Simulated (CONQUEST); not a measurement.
GeSe:

```
CELL_PARAMETERS angstrom
3.82000 0.00000 0.00000
0.00000 4.38000 0.00000
0.00000 0.00000 10.79000
ATOMIC_POSITIONS crystal
Se 0.25738 0.50945 0.14429
Se 0.24965 0.99825 0.64440
Se 0.74077 0.00189 0.34970
Se 0.74619 0.48771 0.84708
Ge 0.25006 0.11325 0.87801
Ge 0.25097 0.39055 0.37794
Ge 0.76046 0.61234 0.61839
Ge 0.75127 0.89092 0.12025
```

The cell isn't the ideal one: atoms moved at random, drawn with an rms of 0.05 Å.

Base run:

- Program: CONQUEST 1.3
- Functional: PBE
- Potentials or basis: PseudoDojo NC PBE, SZP, grid cutoff 120 Ha
- k mesh: 7 × 6 × 3
- Occupations: fermi-dirac, width 0.05 eV
- Spin: no spin polarisation

Its results: band gap on the k mesh 0.65 eV, indirect (least direct gap 0.70 eV); pressure 7.8 GPa; largest force 1.351 eV/Å.

Task: The run is repeated on the same cell with these changes: potentials or basis from PseudoDojo NC PBE, SZP, grid cutoff 120 Ha to PseudoDojo NC PBE, DZP, grid cutoff 150 Ha. What comes out?

Result: Band gap on the k mesh 0.69 eV, indirect (least direct gap 0.74 eV); pressure 5.1 GPa; largest force 0.811 eV/Å.

Caveats: an odd mesh through Γ misses points on the zone boundary, where band edges often lie; the basis of atomic orbitals isn't converged, which shifts pressures, moduli and gaps; the atomic basis is small (some runs).

Of two timed runs behind this (PBE single point), the shorter needed 61 s of wall time and the longer 2.5 min, on one thread of AMD EPYC 7R43 (Zen 3) or Intel Xeon 6975P-C (Granite Rapids). Launch command of the longer: `OMP_NUM_THREADS=1 Conquest`. The hosts were shared, so the times are rough.
